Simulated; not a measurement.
Na₂CO₃, one structure, two calculations

Cell: a structure deposited in the COD, ions relaxed with PBE at fixed cell.

```cif
data_Na2CO3
_symmetry_space_group_name_H-M 'C2/m'
_symmetry_Int_Tables_number 12
_cell_length_a 8.9200
_cell_length_b 5.2450
_cell_length_c 6.0500
_cell_angle_alpha 90.000
_cell_angle_beta 101.350
_cell_angle_gamma 90.000
loop_
_atom_site_label
_atom_site_type_symbol
_atom_site_symmetry_multiplicity
_atom_site_Wyckoff_symbol
_atom_site_fract_x
_atom_site_fract_y
_atom_site_fract_z
Na1 Na 2 a 0.0000 0.0000 0.0000
Na2 Na 2 c 0.0000 0.0000 0.5000
Na3 Na 4 i 0.6705 0.0000 0.7456
C C 4 i 0.6651 0.0000 0.2495
O7 O 8 j 0.6019 0.7867 0.2884
O11 O 4 i 0.7909 0.0000 0.1731
```

One atom of each set is listed; the run and its k-mesh use a cell of 12 atoms with edges of 5.17, 5.17, 6.05 Å.

First run. All values are calculated (DFT, PBE, plane waves and PAW, scalar-relativistic, 420 eV cutoff, Γ-centred 5×5×4 k-points, Fermi–Dirac smearing 0.02 eV), not measured.

```json
{"site": "Na1", "V_zz (10²¹ V/m²)": "-0.43", "η": "0.01"}
{"site": "Na2", "V_zz (10²¹ V/m²)": "0.85", "η": "0.08"}
{"site": "Na3", "V_zz (10²¹ V/m²)": "0.92", "η": "0.14"}
{"site": "C", "V_zz (10²¹ V/m²)": "2.65", "η": "0.00"}
{"site": "O7", "V_zz (10²¹ V/m²)": "-11.71", "η": "0.99"}
{"site": "O11", "V_zz (10²¹ V/m²)": "-12.14", "η": "0.95"}
```

Second run. The same atoms and settings, except that the functional is r2SCAN and the cutoff is 500 eV.

(1) Given the first result, estimate the second.

Results:

(1) 

```
site    V_zz     η  change of V_zz
 Na1   -0.44  0.06           -0.01
 Na2    0.87  0.07           +0.02
 Na3    0.94  0.16           +0.02
   C    3.13  0.00           +0.48
  O7  -12.13  0.99           -0.42
 O11  -12.52  0.96           -0.38
```

The largest change of V_zz is on C, from 2.65 to 3.13. In per cent, |V_zz| changes by +2 to +3 on Na, +18 on C, +3 to +4 on O (all sites that start above 0.5).

For the second run: The largest force is 0.5 eV/Å, so the atoms aren't at the calculated equilibrium and relaxing them would move these values.

Cost: of two timed runs behind this (inputs of 12 atoms), the shorter took 21 s of wall time and the longer 42 s, on one thread of Intel Xeon 6975P-C (Granite Rapids). Launch command: `dft run input.yaml --threads 1 --pin off --max-ram 2560MiB --backend cpu --events-out ev --progress --plain --runs-dir out`. The hosts were shared, so the times are rough. The program was a development build.
